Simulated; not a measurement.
# K3NbHOF7: checks on the settings of a gradient run

More tests of how the quadrupolar parameters of K3NbHOF7 respond to changes of cell, atoms or settings. The cell is a COD entry. Its positions were relaxed in an earlier run. Planned: a check of ecutwfc with xc_grid; a check of algorithm with grid.

Method: DFT, PBE, plane-wave PAW, default files, scalar-relativistic, as far as a step names no other.

## 1. Starting point

It takes space group C2/c (No. 15, monoclinic). The conventional cell has a = 8.840 Å, b = 14.050 Å, c = 6.830 Å, α = 90.00°, β = 93.43°, γ = 90.00°. K (site symmetry 1) has 6 F at 2.59 to 2.94 Å and 1 O at 2.85 Å as nearest neighbours. K (site symmetry 2) is surrounded by 6 F at 2.61 to 2.74 Å and 2 H at 2.77 Å. Around Nb (site symmetry 2) lie 1 O at 1.76 Å and 5 F at 1.97 to 2.10 Å. H (site symmetry -1) is surrounded by 2 F at 1.14 Å. O (site symmetry 2) has 1 Nb at 1.76 Å as nearest neighbours. Around F (site symmetry 1) lie 1 H at 1.14 Å. Around F (site symmetry 2) lie 1 Nb at 2.10 Å and 2 K at 2.68 Å. Around F (site symmetry 1) lie 1 Nb at 1.98 Å and 2 K at 2.70 to 2.74 Å. Only part of the 9 independent sites is listed.

Structure file:

```
K Nb H O F
1.0
     4.42000   -7.02500    0.00000
     4.42000    7.02500    0.00000
    -0.40863    0.00000    6.81776
K Nb H O F
6 2 2 2 14
Direct
  0.87362 0.67308 0.77941
  0.32692 0.12638 0.72059
  0.12638 0.32692 0.22059
  0.67308 0.87362 0.27941
  0.65554 0.34446 0.25000
  0.34446 0.65554 0.75000
  0.16702 0.83298 0.25000
  0.83298 0.16702 0.75000
  0.50000 0.50000 0.00000
  0.50000 0.50000 0.50000
  0.04208 0.95792 0.25000
  0.95792 0.04208 0.75000
  0.64358 0.60300 0.47935
  0.39700 0.35642 0.02065
  0.35642 0.39700 0.52065
  0.60300 0.64358 0.97935
  0.31631 0.68369 0.25000
  0.68369 0.31631 0.75000
  0.14181 0.77637 0.53015
  0.22363 0.85819 0.96985
  0.85819 0.22363 0.46985
  0.77637 0.14181 0.03015
  0.96676 0.59932 0.17550
  0.40068 0.03324 0.32450
  0.03324 0.40068 0.82450
  0.59932 0.96676 0.67550
```

The earlier run gave: gap on the mesh 4.39 eV, largest force 0.009 eV/Å, pressure 1.5 GPa.

The printed gradients, by site:

```tsv
site	atoms	first shell	V_zz (10²¹ V/m²)	η	C_Q (MHz)
K1	1, 2, 3, 4	7 F at 2.59–3.09 Å, 1 O at 2.85 Å	-1.34	0.08	-1.95 (³⁹K)
K5	5, 6	6 F at 2.61–2.74 Å	1.20	0.52	1.75 (³⁹K)
Nb	7, 8	1 O at 1.76 Å, 5 F at 1.97–2.10 Å	-15.65	0.14	121 (⁹³Nb)
H	9, 10	2 F at 1.14 Å, angle 180°	0.85	0.19	0.058 (²H)
O	11, 12	1 Nb at 1.76 Å; also 2 K at 2.85 Å	-5.31	0.05	3.29 (¹⁷O)
F13	13, 14, 15, 16	1 H at 1.14 Å; also 4 K at 2.59–3.31 Å	10.43	0.10	–
F17	17, 18	1 Nb at 2.10 Å; also 2 K at 2.68 Å	2.37	0.05	–
F19	19, 20, 21, 22	1 Nb at 1.98 Å; also 3 K at 2.70–2.87 Å	5.06	0.74	–
F23	23, 24, 25, 26	1 Nb at 1.97 Å; also 3 K at 2.61–3.09 Å	4.89	0.81	–
```

V_zz is the principal component of the electric field gradient with the largest magnitude, η = (V_xx − V_yy)/V_zz and C_Q = eQV_zz/h. Q values from Pyykkö, Mol. Phys. 116, 1328 (2018). A dash under C_Q marks elements without a common quadrupolar isotope.

## 2. Trying other settings (basis.ecutwfc = 400 eV, basis.xc_grid = 4)

Contents of input.yaml:

```yaml
crystal:
  lattice:
    - [4.42, -7.025, 0.0]
    - [4.42, 7.025, 0.0]
    - [-0.4086323608, 0.0, 6.8177649999]
  atoms:
    - { symbol: K, position: [0.8736191468, 0.6730759417, 0.7794118298] }
    - { symbol: K, position: [0.3269240583, 0.1263808532, 0.7205881702] }
    - { symbol: K, position: [0.1263808532, 0.3269240583, 0.2205881702] }
    - { symbol: K, position: [0.6730759417, 0.8736191468, 0.2794118298] }
    - { symbol: K, position: [0.6555439873, 0.3444560127, 0.25] }
    - { symbol: K, position: [0.3444560127, 0.6555439873, 0.75] }
    - { symbol: Nb, position: [0.1670160025, 0.8329839975, 0.25] }
    - { symbol: Nb, position: [0.8329839975, 0.1670160025, 0.75] }
    - { symbol: H, position: [0.5, 0.5, 0.0] }
    - { symbol: H, position: [0.5, 0.5, 0.5] }
    - { symbol: O, position: [0.0420796402, 0.9579203598, 0.25] }
    - { symbol: O, position: [0.9579203598, 0.0420796402, 0.75] }
    - { symbol: F, position: [0.6435779065, 0.6030022767, 0.4793517357] }
    - { symbol: F, position: [0.3969977233, 0.3564220935, 0.0206482643] }
    - { symbol: F, position: [0.3564220935, 0.3969977233, 0.5206482643] }
    - { symbol: F, position: [0.6030022767, 0.6435779065, 0.9793517357] }
    - { symbol: F, position: [0.3163120753, 0.6836879247, 0.25] }
    - { symbol: F, position: [0.6836879247, 0.3163120753, 0.75] }
    - { symbol: F, position: [0.1418102808, 0.7763730593, 0.5301520366] }
    - { symbol: F, position: [0.2236269407, 0.8581897192, 0.9698479634] }
    - { symbol: F, position: [0.8581897192, 0.2236269407, 0.4698479634] }
    - { symbol: F, position: [0.7763730593, 0.1418102808, 0.0301520366] }
    - { symbol: F, position: [0.966763423, 0.5993237892, 0.1754987096] }
    - { symbol: F, position: [0.4006762108, 0.033236577, 0.3245012904] }
    - { symbol: F, position: [0.033236577, 0.4006762108, 0.8245012904] }
    - { symbol: F, position: [0.5993237892, 0.966763423, 0.6754987096] }
kpoints:
  mp_grid: { grid: [3, 3, 3] }
scf:
  occupations: { method: fermi_dirac, width: 0.02 }
hamiltonian:
  xc: pbe
  pseudopotentials: { kind: paw }
output:
  forces: true
  stress: true
  populations: true
  efg:
    quadrupole_moments_barn: { K: 0.0603, Nb: -0.32, H: 0.00285783, O: -0.02558 }
    contact_densities: true
basis:
  ecutwfc: "400 eV"
  xc_grid: 4
```

On the command line:

```
$ dft run input.yaml --threads 4 --pin off --max-ram 8192MiB --backend cpu --events-out ev --progress --plain --runs-dir out
```

What it wrote:

```text
Warning: basis.ecutwfc = 400 eV is below the records' recommended 420 eV, and the density's cutoff is lower with it unless basis.ecutrho_ratio is high enough to keep the records' density cutoff: compare with a run at a higher cutoff
Warning: RAYON_NUM_THREADS=4 ignored (pool sized by the plan → 4); use --threads N
Nb: output.efg is read without spin–orbit coupling, which moves field gradients at and beside such atoms by some per cent and up to a factor of two; PAW files take it under magnetization.noncollinear and magnetization.spin_orbit
Engine: dft, x86_64-unknown-linux-gnu
Pseudopotentials: kind: paw
Pseudopotential: K, paw, valence charge 9, recommended cutoff 420 eV (normal), K.paw
Pseudopotential: Nb, paw, valence charge 13, recommended cutoff 420 eV (normal), Nb.paw
Pseudopotential: H, paw, valence charge 1, recommended cutoff 420 eV (normal), H.paw
Pseudopotential: O, paw, valence charge 6, recommended cutoff 420 eV (normal), O.paw
Pseudopotential: F, paw, valence charge 7, recommended cutoff 420 eV (normal), F.paw
Functional definition: PBE
  parameter kappa = 0.804
  parameter beta = 0.06672455060314922
  exchange = pbe_x(kappa = kappa, mu = beta*pi^2/3)
  correlation = pbe_c(beta = beta)
Crystal: 26 atoms, lattice volume = 423.390 Å³
Basis set: ecut = 400 eV, 7699 PW (Γ), exchange–correlation on 240×240×180 points (64 copies of the dense FFT grid, shifted against one another)
Bands: 122, of which v1, the nominal top of the filled ones, is band 96 counted from 1 (95 counted from 0)
Symmetry: 4 space group operations
Space group: C2/c (ITA 15), of the structure as read, at distance tolerance 7.5e-5 Å
k-points: 10 of 27
Non-local potential: K, projectors of the file, l = 0: 3, l = 1: 2, l = 2: 2
Non-local potential: Nb, projectors of the file, l = 0: 3, l = 1: 2, l = 2: 2, l = 3: 1
Non-local potential: H, projectors of the file, l = 0: 2, l = 1: 1
Non-local potential: O, projectors of the file, l = 0: 2, l = 1: 2, l = 2: 1
Non-local potential: F, projectors of the file, l = 0: 2, l = 1: 2, l = 2: 1
PAW form: soft (Blöchl's): semilocal exchange-correlation on the pseudo side does not see the compensation charge
PAW one-centre angular grid: K, 110 points (default); XC on 64 Gauss nodes
PAW one-centre angular grid: Nb, 590 points (default); XC on 64 Gauss nodes
PAW one-centre angular grid: H, 110 points (default); XC on 64 Gauss nodes
PAW one-centre angular grid: O, 110 points (default); XC on 64 Gauss nodes
PAW one-centre angular grid: F, 110 points (default); XC on 64 Gauss nodes
Initial density: superposition of atomic densities (neutral atoms: chi_scale 0, normalization atom), corrected by the library's trained network
Initial wavefunctions: pseudopotential atomic-orbital guess
Functional: x = pbe(κ = 0.804, μ = 0.2195149727645171), c = pbe(β = 0.06672455060314922)
SCF iter   1: F=—  HF=-30843.856819 eV  |F-HF|=—  |Δ(HF+E_count)|=         —  Δρ=2.34e-3  dr2=2.94e-2  ethr=1.77e-3  ⟨swp⟩=6.0  Hψ=4965  notcnv=0  defer=58
preconditioner: auto → Resta (q_TF=auto, 2.391 Å⁻¹)  ε∞=3.0  [insulator: Δε(μ)=4.414 eV  Ē_g=17.005 eV  σ=0.020 eV  W_gap=1.00  n_scr=92 (ndim 8)  ℏωp=23.9 eV  f_vac=0.188  D(μ)=0.00/eV (n_scr^D=0)  ε∞_Penn≈3.0]
SCF iter   2: F=—  HF=-30843.855660 eV  |F-HF|=—  |Δ(HF+E_count)|=   1.16e-3  Δρ=1.36e-3  dr2=9.35e-3  ethr=1.53e-5  ⟨swp⟩=2.1  Hψ=2232  notcnv=0  defer=199
SCF iter   3: F=—  HF=-30843.855230 eV  |F-HF|=—  |Δ(HF+E_count)|=   4.30e-4  Δρ=8.93e-4  dr2=5.49e-3  ethr=4.87e-6  ⟨swp⟩=2.0  Hψ=1762  notcnv=0  defer=199
SCF iter   4: F=—  HF=-30843.854371 eV  |F-HF|=—  |Δ(HF+E_count)|=   8.60e-4  Δρ=3.39e-4  dr2=7.51e-4  ethr=2.86e-6  ⟨swp⟩=2.0  Hψ=1762  notcnv=0  defer=199
SCF iter   5: F=—  HF=-30843.854206 eV  |F-HF|=—  |Δ(HF+E_count)|=   1.65e-4  Δρ=1.76e-4  dr2=1.45e-4  ethr=3.91e-7  ⟨swp⟩=2.0  Hψ=1701  notcnv=0  defer=199
SCF iter   6: F=—  HF=-30843.854186 eV  |F-HF|=—  |Δ(HF+E_count)|=   2.02e-5  Δρ=6.40e-5  dr2=1.17e-5  ethr=7.53e-8  ⟨swp⟩=2.0  Hψ=1501  notcnv=0  defer=199
SCF iter   7: F=—  HF=-30843.853446 eV  |F-HF|=—  |Δ(HF+E_count)|=   7.40e-4  Δρ=3.00e-5  dr2=2.25e-6  ethr=6.07e-9  ⟨swp⟩=2.0  Hψ=1819  notcnv=0  defer=199
SCF iter   8: F=—  HF=-30843.853446 eV  |F-HF|=—  |Δ(HF+E_count)|=   4.06e-7  Δρ=7.49e-6  dr2=1.87e-7  ethr=1.17e-9  ⟨swp⟩=3.0  Hψ=1980  notcnv=0  defer=199
SCF iter   9: F=-30843.853447 eV  HF=-30843.853447 eV  |F-HF|=2.74e-9  |Δ(HF+E_count)|=   1.64e-7  Δρ=2.79e-6  dr2=2.39e-8  ethr=5.21e-11  ⟨swp⟩=11.8  Hψ=6139  notcnv=0
SCF 1 converged in 9 iterations: F = -30843.853447 eV  dr2 = 2.39e-8
SCF converged after 9 iterations
Free energy (F): -30843.853447 eV
Harris-Foulkes:  -30843.853447 eV  (|F-HF|=2.74e-9)
Internal energy: -30843.853447 eV  (E = F + TS)
E sigma→0 (E₀):  -30843.853447 eV
Fermi energy:    3.538950 eV
--- Per-component energies (eV) ---
  E_band       = -1797.583793
  E_kinetic    = 5586.313935
  E_local      = -16541.379254  (includes V_loc(G=0)·N_el)
  E_nonlocal   = 1426.706045
  E_hartree    = 6087.138760
  E_xc         = -2450.267082
  E_vxc        = -3064.805332  (∫ρ·V_xc dr)
  E_paw        = -13956.537971  (= ΣΔE_a)
  E_vpaw       = -1378.721069  (= ΣTr[D̂ρ^β])
  E_aug_tail   = 0.031254  (compensation charges beyond the density's cutoff)
  E_ewald      = -10995.859134
  E_smearing   = -0.000000  (= −TS)
  E_closure    = 0.000000  (closes the sum)
  Σ components = -30843.853447   (vs F -30843.853447, Δ=0.00e0)
--- Forces (eV/Å), atoms counted from 1 ---
  atom   1  K      0.00131089     0.00020998    -0.00003607
  atom   2  K     -0.00131089     0.00020998     0.00003607
  atom   3  K     -0.00131089    -0.00020998     0.00003607
  atom   4  K      0.00131089    -0.00020998    -0.00003607
  atom   5  K     -0.00000000    -0.00035855     0.00000000
  atom   6  K      0.00000000     0.00035855     0.00000000
  atom   7  Nb    -0.00000000     0.01136291     0.00000000
  atom   8  Nb     0.00000000    -0.01136291     0.00000000
  atom   9  H     -0.00000000    -0.00000000    -0.00000000
  atom  10  H      0.00000000     0.00000000     0.00000000
  atom  11  O     -0.00000000    -0.00962120     0.00000000
  atom  12  O      0.00000000     0.00962120     0.00000000
  atom  13  F      0.00241402    -0.00044550    -0.00020996
  atom  14  F     -0.00241402    -0.00044550     0.00020996
  atom  15  F     -0.00241402     0.00044550     0.00020996
  atom  16  F      0.00241402     0.00044550    -0.00020996
  atom  17  F      0.00000000    -0.00125769     0.00000000
  atom  18  F     -0.00000000     0.00125769     0.00000000
  atom  19  F      0.00006882    -0.00083299    -0.00108008
  atom  20  F     -0.00006882    -0.00083299     0.00108008
  atom  21  F     -0.00006882     0.00083299     0.00108008
  atom  22  F      0.00006882     0.00083299    -0.00108008
  atom  23  F     -0.00084054    -0.00093136    -0.00014037
  atom  24  F      0.00084054    -0.00093136     0.00014037
  atom  25  F      0.00084054     0.00093136     0.00014037
  atom  26  F     -0.00084054     0.00093136    -0.00014037
  max |Σ_I F_I| component: 2.17e-19 eV/Å
--- Stress (GPa, compression-positive) ---
        1.510723       0.000000      -0.086616
        0.000000       1.441373      -0.000000
       -0.086616      -0.000000       1.663113
  P = ⅓ Tr σ = 1.5384 GPa (15.384 kbar)
--- PAW observables at the nuclei: V_zz in 10²¹ V/m², potentials from the cell's mean, atoms counted from 1 ---
  atom   1  K  V_zz =    -1.336852   η = 0.0820   by run symmetry: allowed   C_q = -1.9492 MHz
            electrostatic potential = -2064.115934 V   contact ρ = 34766.458794 e/Å³
  atom   2  K  V_zz =    -1.336852   η = 0.0820   by run symmetry: allowed   C_q = -1.9492 MHz
            electrostatic potential = -2064.115934 V   contact ρ = 34766.458794 e/Å³
  atom   3  K  V_zz =    -1.336852   η = 0.0820   by run symmetry: allowed   C_q = -1.9492 MHz
            electrostatic potential = -2064.115934 V   contact ρ = 34766.458794 e/Å³
  atom   4  K  V_zz =    -1.336852   η = 0.0820   by run symmetry: allowed   C_q = -1.9492 MHz
            electrostatic potential = -2064.115934 V   contact ρ = 34766.458794 e/Å³
  atom   5  K  V_zz =    +1.196837   η = 0.5148   by run symmetry: allowed   C_q = +1.7450 MHz
            electrostatic potential = -2063.890562 V   contact ρ = 34766.407893 e/Å³
  atom   6  K  V_zz =    +1.196837   η = 0.5148   by run symmetry: allowed   C_q = +1.7450 MHz
            electrostatic potential = -2063.890562 V   contact ρ = 34766.407893 e/Å³
  atom   7  Nb V_zz =   -15.655734   η = 0.1435   by run symmetry: allowed   C_q = +121.1373 MHz
            electrostatic potential = -6127.079567 V   contact ρ = 540930.505685 e/Å³
  atom   8  Nb V_zz =   -15.655734   η = 0.1435   by run symmetry: allowed   C_q = +121.1373 MHz
            electrostatic potential = -6127.079567 V   contact ρ = 540930.505685 e/Å³
  atom   9  H  V_zz =    +0.869681   η = 0.1823   by run symmetry: allowed   C_q = +0.0601 MHz
            electrostatic potential = -35.276488 V   contact ρ = 2.170527 e/Å³
  atom  10  H  V_zz =    +0.869681   η = 0.1823   by run symmetry: allowed   C_q = +0.0601 MHz
            electrostatic potential = -35.276488 V   contact ρ = 2.170527 e/Å³
  atom  11  O  V_zz =    -5.304498   η = 0.0486   by run symmetry: allowed   C_q = +3.2809 MHz
            electrostatic potential = -618.857072 V   contact ρ = 2160.049855 e/Å³
  atom  12  O  V_zz =    -5.304498   η = 0.0486   by run symmetry: allowed   C_q = +3.2809 MHz
            electrostatic potential = -618.857072 V   contact ρ = 2160.049855 e/Å³
  atom  13  F  V_zz =   +10.399704   η = 0.0961   by run symmetry: allowed
            electrostatic potential = -735.333278 V   contact ρ = 3126.807266 e/Å³
  atom  14  F  V_zz =   +10.399704   η = 0.0961   by run symmetry: allowed
            electrostatic potential = -735.333278 V   contact ρ = 3126.807266 e/Å³
  atom  15  F  V_zz =   +10.399704   η = 0.0961   by run symmetry: allowed
            electrostatic potential = -735.333278 V   contact ρ = 3126.807266 e/Å³
  atom  16  F  V_zz =   +10.399704   η = 0.0961   by run symmetry: allowed
            electrostatic potential = -735.333278 V   contact ρ = 3126.807266 e/Å³
  atom  17  F  V_zz =    +2.363946   η = 0.0534   by run symmetry: allowed
            electrostatic potential = -735.769613 V   contact ρ = 3127.351731 e/Å³
  atom  18  F  V_zz =    +2.363946   η = 0.0534   by run symmetry: allowed
            electrostatic potential = -735.769613 V   contact ρ = 3127.351731 e/Å³
  atom  19  F  V_zz =    +5.043565   η = 0.7440   by run symmetry: allowed
            electrostatic potential = -734.472782 V   contact ρ = 3127.520401 e/Å³
  atom  20  F  V_zz =    +5.043565   η = 0.7440   by run symmetry: allowed
            electrostatic potential = -734.472782 V   contact ρ = 3127.520401 e/Å³
  atom  21  F  V_zz =    +5.043565   η = 0.7440   by run symmetry: allowed
            electrostatic potential = -734.472782 V   contact ρ = 3127.520401 e/Å³
  atom  22  F  V_zz =    +5.043565   η = 0.7440   by run symmetry: allowed
            electrostatic potential = -734.472782 V   contact ρ = 3127.520401 e/Å³
  atom  23  F  V_zz =    +4.875612   η = 0.8126   by run symmetry: allowed
            electrostatic potential = -734.514587 V   contact ρ = 3127.661848 e/Å³
  atom  24  F  V_zz =    +4.875612   η = 0.8126   by run symmetry: allowed
            electrostatic potential = -734.514587 V   contact ρ = 3127.661848 e/Å³
  atom  25  F  V_zz =    +4.875612   η = 0.8126   by run symmetry: allowed
            electrostatic potential = -734.514587 V   contact ρ = 3127.661848 e/Å³
  atom  26  F  V_zz =    +4.875612   η = 0.8126   by run symmetry: allowed
            electrostatic potential = -734.514587 V   contact ρ = 3127.661848 e/Å³
--- Band table (eV; the first three rows and the last of 10) ---
  k-point 0: bands = ["-52.5101", "-52.5101", "-28.8663", "-28.8656", "-28.8353", "-28.8352", "-28.7681", "-28.7678", "-24.9117", "-24.9080", "-24.6794", "-24.6703", "-24.6688", "-24.6612", "-19.7528", "-19.7377", "-19.6834", "-19.6656", "-19.6533", "-19.6426", "-19.1390", "-19.1363", "-19.1114", "-19.0665", "-18.5024", "-18.4858", "-18.2036", "-18.2035", "-13.0602", "-13.0094", "-8.4762", "-8.4678", "-8.4468", "-8.4280", "-8.4104", "-8.4102", "-8.2325", "-8.2259", "-8.2204", "-8.2089", "-8.2074", "-8.2047", "-8.1949", "-8.1931", "-8.1447", "-8.1428", "-8.1377", "-8.1126", "-3.7736", "-3.7321", "-2.8308", "-2.7852", "-2.4694", "-2.4244", "-2.1199", "-1.9287", "-1.7492", "-1.7300", "-1.7085", "-1.6203", "-1.3441", "-1.2209", "-1.1086", "-1.0099", "-0.9613", "-0.8627", "-0.7320", "-0.7286", "-0.6485", "-0.5841", "-0.5603", "-0.5482", "-0.4837", "-0.4498", "-0.3760", "-0.2475", "-0.2036", "-0.1989", "-0.0758", "0.0640", "0.2791", "0.2792", "0.2809", "0.3603", "0.4202", "0.5606", "0.6213", "0.6291", "0.7118", "0.7173", "0.9961", "1.0883", "1.1103", "1.2402", "1.2856", "1.3558", "5.7476", "5.7801", "6.8138", "6.8742", "6.9191", "7.0135", "7.8340", "8.9410", "9.1886", "9.8190", "10.3117", "10.5227", "10.8422", "10.8660", "10.9307", "11.1244", "11.4120", "11.4347", "11.5482", "11.6512", "11.6586", "11.7258", "11.8381", "12.0995", "12.1866", "12.2136"]
[... 3 lines left out ...]
--- Löwdin populations: 26 sites ---
  site symbol       q [e]
     0      K      8.1604
     1      K      8.1604
     2      K      8.1604
     3      K      8.1604
     4      K      8.1487
     5      K      8.1487
     6     Nb     11.2336
     7     Nb     11.2336
     8      H      0.5793
     9      H      0.5793
    10      O      6.5466
    11      O      6.5466
    12      F      7.5939
    13      F      7.5939
    14      F      7.5939
    15      F      7.5939
    16      F      7.6007
    17      F      7.6007
    18      F      7.5073
    19      F      7.5073
    20      F      7.5073
    21      F      7.5073
    22      F      7.4934
    23      F      7.4934
    24      F      7.4934
    25      F      7.4934
  spilling = 0.003971 (of n_electrons = 192.000000)
```

It took 20 s on 4 threads of Intel Xeon at 2.70GHz, shared host; peak memory 1.8 GiB.

At the end: gap on the mesh 4.39 eV, largest force 0.011 eV/Å, pressure 1.5 GPa.

Beside the values of step 1 (V_zz in 10²¹ V/m²):

```
site          atoms  V_zz, PBE relaxed  V_zz, new settings  η, PBE relaxed  η, new settings
  K1     1, 2, 3, …              -1.34               -1.34            0.08             0.08
  K5           5, 6               1.20                1.20            0.52             0.51
  Nb           7, 8             -15.65              -15.66            0.14             0.14
   H          9, 10               0.85                0.87            0.19             0.18
   O         11, 12              -5.31               -5.30            0.05             0.05
 F13  13, 14, 15, …              10.43               10.40            0.10             0.10
 F17         17, 18               2.37                2.36            0.05             0.05
 F19  19, 20, 21, …               5.06                5.04            0.74             0.74
 F23  23, 24, 25, …               4.89                4.88            0.81             0.81
```

The sizes of the gradients above 0.15 moved by 0.2 % in the median, 2.8 % at the site that moves most (small gradients counted from 0.15; H, 0.85 to 0.87). The free energy moved by +5.4 meV/atom.

(Part 1 of 2 ends here.)
